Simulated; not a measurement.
**Relaxing TlSi31**

Theory: DFT r2SCAN, scalar-relativistic, plane waves, PAW. (500 eV cutoff, 2×2×2 k-mesh, shifted by half a step, Gaussian smearing of 0.01 eV, collinear spin)

What was changed: Tl on a Si site (Wyckoff letter a), charge +0, atoms relaxed at the host's cell.

With moments and this functional the run may sit in a state above the lowest one. Spin-orbit coupling is left out, which matters for the bands and energies of heavy elements. The starting moments weren't kept.

In a supercell of 32 atoms the defect feels its periodic images, and the cell reads as a metal on the mesh, so a level in the gap can't be told from a carrier in the bands.

Command:

```bash
dft run input.yaml --threads 8 --pin off --max-ram 20480MiB --backend cpu --events-out ev --progress --plain --runs-dir out
```

Input:

```yaml
crystal:
  lattice:
    - [-5.44370238, 5.44370238, -5.44370238]
    - [-5.44370238, -5.44370238, 5.44370238]
    - [5.44370238, 5.44370238, 5.44370238]
  atoms:
    - { symbol: Tl, position: [-0.0127365059, 0.0013579008, 0.750700925], spin: 0.2 }
    - { symbol: Si, position: [0.75, 0.25, 0.75] }
    - { symbol: Si, position: [0.75, 0.0, 0.0] }
    - { symbol: Si, position: [0.5, 0.5, 0.75] }
    - { symbol: Si, position: [0.5, 0.25, 0.0] }
    - { symbol: Si, position: [0.5, 0.0, 0.25] }
    - { symbol: Si, position: [0.25, 0.75, 0.75] }
    - { symbol: Si, position: [0.25, 0.5, 0.0] }
    - { symbol: Si, position: [0.25, 0.25, 0.25] }
    - { symbol: Si, position: [0.25, 0.0, 0.5] }
    - { symbol: Si, position: [0.0, 0.75, 0.0] }
    - { symbol: Si, position: [0.0, 0.5, 0.25] }
    - { symbol: Si, position: [0.0, 0.25, 0.5] }
    - { symbol: Si, position: [0.75, 0.75, 0.25] }
    - { symbol: Si, position: [0.75, 0.5, 0.5] }
    - { symbol: Si, position: [0.5, 0.75, 0.5] }
    - { symbol: Si, position: [0.0135232143, 0.0009148973, 0.4956927559], spin: 0.2 }
    - { symbol: Si, position: [0.75, 0.25, 0.5] }
    - { symbol: Si, position: [0.7308789566, -0.0132227787, 0.749309114], spin: 0.2 }
    - { symbol: Si, position: [0.5, 0.5, 0.5] }
    - { symbol: Si, position: [0.5, 0.25, 0.75] }
    - { symbol: Si, position: [0.5, 0.0, 0.0] }
    - { symbol: Si, position: [0.25, 0.75, 0.5] }
    - { symbol: Si, position: [0.25, 0.5, 0.75] }
    - { symbol: Si, position: [0.2436380888, 0.2487294695, -0.0024192343], spin: 0.2 }
    - { symbol: Si, position: [0.25, 0.0, 0.25] }
    - { symbol: Si, position: [-0.0006908244, 0.7455245039, 0.7448901897], spin: 0.2 }
    - { symbol: Si, position: [0.0, 0.5, 0.0] }
    - { symbol: Si, position: [0.0, 0.25, 0.25] }
    - { symbol: Si, position: [0.75, 0.75, 0.0] }
    - { symbol: Si, position: [0.75, 0.5, 0.25] }
    - { symbol: Si, position: [0.5, 0.75, 0.25] }
  host:
    lattice:
      - [0.0, 2.72185119, 2.72185119]
      - [2.72185119, 0.0, 2.72185119]
      - [2.72185119, 2.72185119, 0.0]
    atoms:
      - { symbol: Si, position: [0.75, 0.75, 0.75] }
      - { symbol: Si, position: [0.5, 0.5, 0.5] }
basis:
  ecutwfc: 500
  xc_grid: 3
kpoints:
  mp_grid: { grid: [2, 2, 2], shift: [0.5, 0.5, 0.5] }
hamiltonian:
  xc: r2scan
scf:
  occupations: { method: gaussian, width: 0.01 }
output:
  forces: true
  stress: false
  eigenvalues: true
  populations: true
  charged_corrections:
    defect_position: [0.0, 0.0, 0.75]
    epsilon: [[11.7104, 0.0, 0.0], [0.0, 11.7104, 0.0], [0.0, 0.0, 11.7104]]
  write_density: true
  write_potential: true
  elf: true
  volumetric_format: npy
magnetization:
  spin_polarized: true
relax:
  adjacent_minimum: "off"
  f_tol: 0.025
  max_steps: 45
```

F is the free energy.

Steps:

```csv
step,F − F(1) (eV),largest force component (eV/Å)
1,0.0000,1.839
2,-0.7261,0.362
3,-0.7584,0.076
4,-0.7616,0.023
```

Relaxed structure:

```
CELL_PARAMETERS angstrom
-5.44370 5.44370 -5.44370
-5.44370 -5.44370 5.44370
5.44370 5.44370 5.44370
ATOMIC_POSITIONS crystal
Tl 0.99899 0.99989 0.75036
Si 0.74659 0.25140 0.74978
Si 0.74537 0.99944 0.00218
Si 0.49922 0.49954 0.74965
Si 0.50423 0.25236 0.00236
Si 0.49915 0.99942 0.24965
Si 0.25117 0.74686 0.74951
Si 0.25305 0.50596 0.00342
Si 0.25197 0.25231 0.25418
Si 0.25221 0.99951 0.49635
Si 0.99904 0.74674 0.00162
Si 0.99918 0.49938 0.24961
Si 0.99943 0.25195 0.49742
Si 0.74722 0.74730 0.24533
Si 0.74644 0.49309 0.49693
Si 0.49393 0.74704 0.49741
Si 0.00054 0.99967 0.47900
Si 0.74734 0.24555 0.49794
Si 0.72837 0.99879 0.74995
Si 0.50076 0.50100 0.50261
Si 0.49793 0.25117 0.74974
Si 0.49696 0.99953 0.00138
Si 0.24595 0.74778 0.49798
Si 0.25092 0.49830 0.74996
Si 0.26983 0.27078 0.01944
Si 0.25090 0.99958 0.24742
Si 0.99806 0.72802 0.74828
Si 0.99930 0.49772 0.00104
Si 0.99915 0.25075 0.24779
Si 0.74771 0.74814 0.99668
Si 0.75243 0.50093 0.25132
Si 0.50127 0.75337 0.25188
```

The run converged. The run took 12 min on 8 threads of AMD EPYC (Zen 3), with other jobs on the host, peak memory 3.9 GiB.